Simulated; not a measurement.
## HfS3 under changes of volume

One of the cells (20.993 Å³/atom); the others are scaled copies at fixed shape and fractional positions:

```
Hf S
1.0
     5.13401    0.00000    0.00000
     0.00000    3.59888    0.00000
    -1.20588    0.00000    9.08945
Hf S
2 6
Direct
  0.71442 0.25000 0.34864
  0.28558 0.75000 0.65136
  0.47284 0.75000 0.17805
  0.52716 0.25000 0.82195
  0.76230 0.75000 0.55190
  0.23770 0.25000 0.44810
  0.12427 0.25000 0.82182
  0.87573 0.75000 0.17818
```

The cell is a database's computed one.

- Program: an electronic-structure code
- Functional: r2SCAN
- Potentials or basis: built-in PAW
- Cutoff: 500 eV (not typed: the program's choice for these potentials)
- k mesh: 5 × 7 × 3
- Occupations: fermi-dirac, width 0.05 eV
- Spin: no spin polarisation

```tsv
volume (Å³/atom)	energy over the lowest point (meV/atom)	pressure (GPa)	gap on the mesh (eV)	largest force (eV/Å)
19.733	34.05	8.2	1.35	1.201
20.153	16.23	5.5	1.40	0.834
20.573	5.09	3.1	1.44	0.494
20.993	0.00	0.9	1.48	0.178
21.413	0.37	-1.1	1.51	0.128
21.833	?	?	?	?
22.252	15.43	-4.5	1.56	0.654
```

Question: What does the run at 21.833 Å³/atom give?

Answer: Energy over the lowest point 5.67 meV/atom; pressure -2.9 GPa; gap on the mesh 1.54 eV; largest force 0.399 eV/Å.

Worked out: A Birch-Murnaghan fit of order 3 (a polynomial in V^(-2/3)) to the other rows has its minimum at 21.17 Å³/atom with B0 = V·E''(V) = 101 GPa and B' = 4.1 at fixed shape and positions, which overstates the stiffness. It gives 5.68 meV/atom at 21.833 Å³/atom, against the run's 5.67, and -dE/dV = -2.9 GPa, against -2.9. A parabola through the other rows of the gap, of slope 1.28 eV per unit of ln V there, gives 1.54 eV, against the run's 1.54.

Energies are extrapolated to zero smearing.

Caveats: odd divisions of the mesh miss points on the zone boundary, where band edges often lie, so the gap on the mesh can be too wide; spin-orbit coupling is left out, which moves the levels of the heavy elements; the PAW data sets come from PBE, with cores solved anew for the run's functional, which leaves a small shift of forces and pressure; forces of over 1 eV/Å show positions far from the minimum, so gaps and moduli don't describe the material at rest (some runs).

A mesh can miss the band edges.

Timing: 7 timed runs behind this (r2SCAN single point; inputs of 8 atoms) took 10 to 16 s of wall time each (median 13 s), on 4 threads of Arm Neoverse V1. Launch command: `dft run input.yaml --threads 4 --pin off --max-ram 11264MiB --backend cpu --events-out ev --progress --plain --runs-dir out`. The hosts were shared with other jobs. The program was a development build.
